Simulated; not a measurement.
Starting structure of a cell relaxation (symmetry kept):

```cif
data_structure
_symmetry_space_group_name_H-M 'P-6m2'
_symmetry_Int_Tables_number 187
_cell_length_a 3.5001
_cell_length_b 3.5001
_cell_length_c 5.4079
_cell_angle_alpha 90.000
_cell_angle_beta 90.000
_cell_angle_gamma 120.000
_cell_volume 57.37
loop_
_atom_site_label
_atom_site_type_symbol
_atom_site_symmetry_multiplicity
_atom_site_Wyckoff_symbol
_atom_site_fract_x
_atom_site_fract_y
_atom_site_fract_z
_atom_site_occupancy
Y1 Y 1 a 0.00000 0.00000 0.00000 1
Sc1 Sc 1 d 0.33333 0.66667 0.50000 1
```

These are results of an electronic-structure code, DFT PBE+D3(BJ), scalar-relativistic, plane waves, PAW, not measurements.

Settings: cutoff 420 eV, Γ-centred mesh 15×15×8 on the computed 2-atom cell, Gaussian smearing of 0.10 eV; no spin polarisation.

**Question.** What does it relax to?

**Answer.** The volume goes down by 1.29 Å³/atom to 27.40 Å³/atom, and the energy falls by 8.5 meV/atom. Final structure:
```
Y Sc
1.0
     3.44689    0.00000    0.00000
    -1.72344    2.98509    0.00000
     0.00000    0.00000    5.32577
Y Sc
1 1
Direct
  0.00000 0.00000 0.00000
  0.33333 0.66667 0.50000
```

Spin polarisation was left out, and a magnetic state may lie lower.

Cost: 1 run of about 0.85 core-minutes, on Arm Neoverse V1 (shared hosts).